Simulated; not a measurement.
## HfBrN: energy from the work of forces and stress

```xyz
6
Lattice="1.8023 1.0405 10.0658 -1.8023 1.0405 10.0658 0.0000 -2.0811 10.0658" Properties=species:S:1:pos:R:3 pbc="T T T"
Hf    0.0000    0.0000    6.3182
Hf    0.0000    0.0000   23.8792
Br    0.0000    0.0000   11.8375
Br    0.0000    0.0000   18.3600
N     0.0000    0.0000    4.1743
N     0.0000    0.0000   26.0232
```

The calculation used DFT PBEsol, scalar-relativistic, plane waves, PAW.

Plane waves to 420 eV, a k mesh through Γ of 9×9×9 on the computed 6-atom cell and Gaussian smearing (0.02 eV); no spin polarisation.

At the start the stress (GPa, compression positive, xx yy zz yz xz xy) is -1.27 -1.27 -0.93 0.00 0.00 0.00 and the forces (eV/Å) are Hf1 (0.00, 0.00, 0.03); Hf2 (0.00, 0.00, -0.03); Br3 (0.00, 0.00, 0.14); Br4 (0.00, 0.00, -0.14); N5 (0.00, 0.00, -0.06); N6 (0.00, 0.00, 0.06). Each variant moves atoms by u and then strains the cell by ε, so an atom ends at (r + u)(1 + ε); shears are tensor components, each standing twice in ε. The starting volume is 113.26 Å³.

Variant 1: strain (xx yy zz yz xz xy, %) 3.71 3.71 -5.29 0.00 0.00 0.00, moves (Å) Hf1 (0.000, 0.000, 0.098); Hf2 (0.000, 0.000, 0.187); Br3 (0.000, 0.000, -0.115); Br4 (0.000, 0.000, -0.014); N5 (0.000, 0.000, -0.258); N6 (0.000, 0.000, 0.102). There the stress is -6.00 -6.00 3.43 0.00 0.00 0.00 GPa and the forces (eV/Å) are Hf1 (0.00, 0.00, -1.10); Hf2 (0.00, 0.00, -6.05); Br3 (0.00, 0.00, 0.50); Br4 (0.00, 0.00, 0.72); N5 (0.00, 0.00, 4.08); N6 (0.00, 0.00, 1.84).

Variant 2: strain (xx yy zz yz xz xy, %) 2.61 2.61 -0.39 0.00 0.00 0.00, moves (Å) Hf1 (0.000, 0.000, -0.035); Hf2 (0.000, 0.000, 0.035); Br3 (0.000, 0.000, 0.007); Br4 (0.000, 0.000, -0.007); N5 (0.000, 0.000, 0.038); N6 (0.000, 0.000, -0.038). There the stress is -6.76 -6.76 -0.90 0.00 0.00 0.00 GPa and the forces (eV/Å) are Hf1 (0.00, 0.00, 0.51); Hf2 (0.00, 0.00, -0.51); Br3 (0.00, 0.00, 0.50); Br4 (0.00, 0.00, -0.50); N5 (0.00, 0.00, -0.78); N6 (0.00, 0.00, 0.78).

Variant 3: strain (xx yy zz yz xz xy, %) 0.02 0.02 -5.98 0.00 0.00 0.00, moves (Å) Hf1 (0.000, 0.000, -0.129); Hf2 (0.000, 0.000, 0.129); Br3 (0.000, 0.000, 0.080); Br4 (0.000, 0.000, -0.080); N5 (0.000, 0.000, 0.083); N6 (0.000, 0.000, -0.083). There the stress is 9.92 9.92 40.75 0.00 0.00 0.00 GPa and the forces (eV/Å) are Hf1 (0.00, 0.00, 7.74); Hf2 (0.00, 0.00, -7.74); Br3 (0.00, 0.00, -0.43); Br4 (0.00, 0.00, 0.43); N5 (0.00, 0.00, -5.23); N6 (0.00, 0.00, 5.23).

Variant 4: strain (xx yy zz yz xz xy, %) -0.21 -0.21 -1.71 0.00 0.00 0.00, moves (Å) Hf1 (0.000, 0.000, 0.220); Hf2 (0.000, 0.000, -0.220); Br3 (0.000, 0.000, -0.046); Br4 (0.000, 0.000, 0.046); N5 (0.000, 0.000, -0.130); N6 (0.000, 0.000, 0.130). There the stress is -3.55 -3.55 -1.21 0.00 0.00 0.00 GPa and the forces (eV/Å) are Hf1 (0.00, 0.00, -3.48); Hf2 (0.00, 0.00, 3.48); Br3 (0.00, 0.00, -1.51); Br4 (0.00, 0.00, 1.51); N5 (0.00, 0.00, 0.34); N6 (0.00, 0.00, -0.34).

**Question.** Estimate each change of free energy from forces and stresses by the trapezoid rule along the path (r + tu)(1 + tε), t from 0 to 1, and compare with the computed change.

**Answer.** The derivative of the energy along the path is −F·u(1 + tε) for the atoms and −V σ(1 + tε)⁻¹ : ε for the cell, with F, σ and V taken at t (σ positive in compression; 1 eV/Å³ = 160.2 GPa). Averaging t = 0 and t = 1 gives, in meV per atom:
```json
{"variant": "1", "work on atoms": "171.3", "work on cell": "39.9", "sum": "211.3", "computed": "231.0"}
{"variant": "2", "work on atoms": "7.6", "work on cell": "24.7", "sum": "32.3", "computed": "32.9"}
{"variant": "3", "work on atoms": "229.6", "work on cell": "140.1", "sum": "369.7", "computed": "290.6"}
{"variant": "4", "work on atoms": "119.9", "work on cell": "-3.3", "sum": "116.6", "computed": "136.7"}
```

The rule is exact for a quadratic energy surface and overshoots a term ct³ by c/2, so the difference between the last two columns measures the net anharmonic part along the path (terms of opposite sign can cancel, and the finite basis adds a little): 2 to 27 % here. The largest difference belongs to a path far outside the harmonic range.

Spin–orbit coupling is left out, which can shift energies with elements as heavy as these. Each cell of HfBrN holds layers, and where no dispersion correction was added their binding is poorly described.

Run times: 5 timed runs behind this (PBEsol single point; inputs of 6 atoms) took 24 to 47 s of wall time each (median 32 s), on one thread (processor not recorded). The program was a development build.
